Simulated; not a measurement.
# NaHF$_{2}$ in the program, relaxation

Input:

```yaml
crystal:
  lattice:
    - [0.0, -1.893934, 3.017323]
    - [1.210545, -1.456561, -3.017323]
    - [5.241945, 0.0, 0.0]
  atoms:
    - { symbol: Na, position: [0.0, 0.0, 0.0] }
    - { symbol: F, position: [0.5833, 0.1666, 0.2501] }
    - { symbol: F, position: [0.4167, 0.8334, 0.7499] }
    - { symbol: H, position: [0.5, 0.0, 0.5] }
  symmetry: { tolerance: 0.0003 }
kpoints:
  mp_grid: { grid: [7, 7, 7], shift: [0, 0, 0] }
magnetization:
  spin_polarized: false
scf:
  occupations: { method: fermi_dirac }
  lower_state_search: "off"
hamiltonian:
  pseudopotentials: { kind: paw }
  xc: pbe
basis:
  ecutwfc: 420
  fft_grid_basis: typed
relax:
  max_steps: 60
output:
  forces: true
  stress: true
  eigenvalues: true
  bader: true
  populations: true
  elf: true
  write_potential: true
  volumetric_format: npy
  dos:
    e_range: [-12, 8]
    de: 0.05
    projected: { site_lists: { F: [F], H: [H], Na: [Na] } }
  write_density: true
checkpoint:
  read: saved_state
```

Launch command:

```bash
dft run input.yaml --threads 2 --pin off --max-ram 3584MiB --backend cpu --events-out ev --progress --plain --runs-dir out
```

Origin of the cell: a database entry, scaled a little.

The smearing width isn't typed, so it takes its default of 0.1 eV.

The saved state is a converged single point of the same cell.

Steps:

```csv
step,ΔF (meV/atom),max force component (eV/Å),SCF iterations,step was
1,0.0,1.032,4,accepted
2,-11.8,0.457,5,accepted
3,-14.3,0.053,6,accepted
4,-14.3,0.007,5,accepted
5,-14.3,0.007,3,accepted
```

Step 1, with forces in eV/Å:

```xyz
4
Lattice="0.000 -1.894 3.017 1.211 -1.457 -3.017 5.242 0.000 0.000" Properties=species:S:1:pos:R:3:forces:R:3 pbc="T T T" step=1
Na    0.000    0.000    0.000    0.000    0.000    0.000
F     1.513   -1.347    1.257    1.032    0.373    0.234
F     4.940   -2.003   -1.257   -1.032   -0.373   -0.234
H     2.621   -0.947    1.509    0.000    0.000    0.000
```

Step 2, with forces in eV/Å:

```xyz
4
Lattice="0.000 -1.894 3.017 1.211 -1.457 -3.017 5.242 0.000 0.000" Properties=species:S:1:pos:R:3:forces:R:3 pbc="T T T" step=2
Na    0.000    0.000    0.000    0.000    0.000    0.000
F     1.539   -1.338    1.263    0.457    0.165    0.104
F     4.913   -2.013   -1.263   -0.457   -0.165   -0.104
H     2.621   -0.947    1.509    0.000    0.000    0.000
```

Step 3, with forces in eV/Å:

```xyz
4
Lattice="0.000 -1.894 3.017 1.211 -1.457 -3.017 5.242 0.000 0.000" Properties=species:S:1:pos:R:3:forces:R:3 pbc="T T T" step=3
Na    0.000    0.000    0.000    0.000    0.000    0.000
F     1.559   -1.331    1.268   -0.053   -0.019   -0.012
F     4.893   -2.020   -1.268    0.053    0.019    0.012
H     2.621   -0.947    1.509    0.000    0.000    0.000
```

Step 5, with forces in eV/Å:

```xyz
4
Lattice="0.000 -1.894 3.017 1.211 -1.457 -3.017 5.242 0.000 0.000" Properties=species:S:1:pos:R:3:forces:R:3 pbc="T T T" step=5
Na    0.000    0.000    0.000    0.000    0.000    0.000
F     1.557   -1.331    1.267    0.007    0.003    0.002
F     4.895   -2.019   -1.267   -0.007   -0.003   -0.002
H     2.621   -0.947    1.509    0.000    0.000    0.000
```

- Free energy lowered by: 14.3 meV/atom
- Final pressure: -2.09 GPa
- Relaxation steps listed: 5
- Gap on the mesh: 6.60 eV

Caveats: the SCF threshold is looser than advised for a stress; the relaxation held the start's symmetry, so the end may be a saddle point.

It ran for 13 s on 2 threads of Intel(R) Xeon(R) 6975P-C (Granite Rapids), on a shared host, peak memory 0.4 GiB, from a saved density.
